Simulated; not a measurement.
EuCo2P2:

```xyz
5
Lattice="-1.8908 1.8908 5.4350 1.8908 -1.8908 5.4350 1.8908 1.8908 -5.4350" Properties=species:S:1:pos:R:3 pbc="T T T"
Eu    0.0000    0.0000    0.0000
Co    1.8908    0.0000    2.7175
Co    0.0000    1.8908    2.7175
P     0.0000    0.0000    3.8273
P     0.0000    0.0000    7.0426
```

The cell is a database's computed one.

Base run:

| Property | Result |
| --- | --- |
| Program | unnamed code |
| Functional | PBE |
| Potentials or basis | built-in PAW |
| Cutoff | 420 eV (not typed: the program's choice for these potentials) |
| k mesh | 8 × 8 × 8 |
| Occupations | fermi-dirac, width 0.05 eV |
| Spin | collinear spin, ferromagnetic start |
| Starting moments | [5.2181818182, 1.4909090909, 1.4909090909, 0.0, 0.0] μB |
| Fixed moment | 8.2 μB |

Its results: pressure 1.7 GPa; site moments Eu +6.71; Co +0.59; P -0.00 μB; largest force 0.543 eV/Å.

**Question.** After a change of settings the same cell gave: pressure 8.4 GPa; site moments Eu +6.89; Co +1.45; P +0.13 μB; largest force 1.333 eV/Å. Which change was it?
A. fixed moment from 8.2 μB to 5.5 μB; moments at the start from [5.22, 1.49, 1.49, 0.0, 0.0] to [3.5, 1.0, 1.0, 0.0, 0.0]
B. fixed moment from 8.2 μB to 2.8 μB; moments at the start from [5.22, 1.49, 1.49, 0.0, 0.0] to [1.78, 0.51, 0.51, 0.0, 0.0]
C. fixed moment from 8.2 μB to 13.8 μB; moments at the start from [5.22, 1.49, 1.49, 0.0, 0.0] to [8.78, 2.51, 2.51, 0.0, 0.0]
D. fixed moment from 8.2 μB to 11 μB; moments at the start from [5.22, 1.49, 1.49, 0.0, 0.0] to [7.0, 2.0, 2.0, 0.0, 0.0]

**Answer.** D.

Caveats: the total moment is fixed, so each spin has its own Fermi level; the thresholds are loose for stress; forces of over 1 eV/Å show positions far from the minimum, so gaps and moduli don't describe the material at rest (some runs).

Run times: 7 timed runs behind this (PBE single point; inputs of 5 atoms) took 16 to 48 s of wall time each (median 24 s), on 2 threads of AMD EPYC 7R43 (Zen 3). Launch command: `dft run input.yaml --threads 2 --pin off --max-ram 5632MiB --backend cpu --events-out ev --progress --plain --runs-dir out`. The hosts were shared with other jobs. The program was a development build.
